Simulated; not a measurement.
## Pressure coefficients of RbCl

```yaml
crystal:
  lattice:
    - [3.74200, 0.00000, 0.00000]
    - [0.00000, 3.74200, 0.00000]
    - [0.00000, 0.00000, 3.74200]
  atoms:
    - { symbol: Rb, position: [0.00000, 0.00000, 0.00000] }
    - { symbol: Cl, position: [0.50000, 0.50000, 0.50000] }
```

The cell is COD entry 1011313, as deposited and not checked against the literature; nothing was relaxed.

These are results of an electronic-structure code, DFT, LDA, all-electron LAPW, scalar-relativistic, not measurements.

Numerical set-up: a Γ-centred 7×7×7 k mesh, Fermi–Dirac smearing of 0.02 eV, basis error target 0.25 meV/atom, no spin polarisation.

The cell is scaled evenly with fractional coordinates held. Semilocal gaps are too small, but their slopes carry over better.

```
V/V(cell)  P (GPa)  gap on the k mesh (eV)
   0.9400     3.30                   5.688
   0.9600     2.44                   5.575
   0.9800     1.68                   5.447
   0.9900     1.33                   5.386
   1.0000     1.01                   5.326
   1.0100     0.70                   5.268
   1.0200     0.41                   5.212
   1.0400    -0.13                   5.103
```

Task: From the rows at 0.9900 and 1.0100, what is the bulk modulus at the cell's volume?

Result: B = −ΔP/Δln V = −[(0.70) − (1.33)]/0.02000 = 31.5 GPa. This is the modulus at 1.01 GPa, not at zero pressure.

Task: What are the gap's volume deformation potential and pressure coefficient?

Result: dEg/dln V = (5.268 − 5.386)/0.02000 = -5.90 eV, and dEg/dP = −(dEg/dln V)/B = 187 meV/GPa: pressure widens the gap.

Task: Predict the row at V/V(cell) = 1.0600. How far is a linear estimate of P off?

Result: P = -0.60 GPa, gap 5.001 eV. The linear estimate P(cell) − B ln(V/V(cell)) = -0.83 GPa misses by 0.23 GPa, since the modulus falls on expansion.

Timing: 9 timed runs behind this (inputs of 2 atoms) took 6.6 to 9.6 s of wall time each (median 7 s), on one thread of Arm Neoverse V1 or Intel Xeon Platinum 8375C (Ice Lake). Launch command: `dft run input.yaml --threads 1 --pin off --max-ram 3072MiB --backend cpu --events-out ev --progress --plain --runs-dir out`. The hosts were shared with other jobs. The program was a development build.
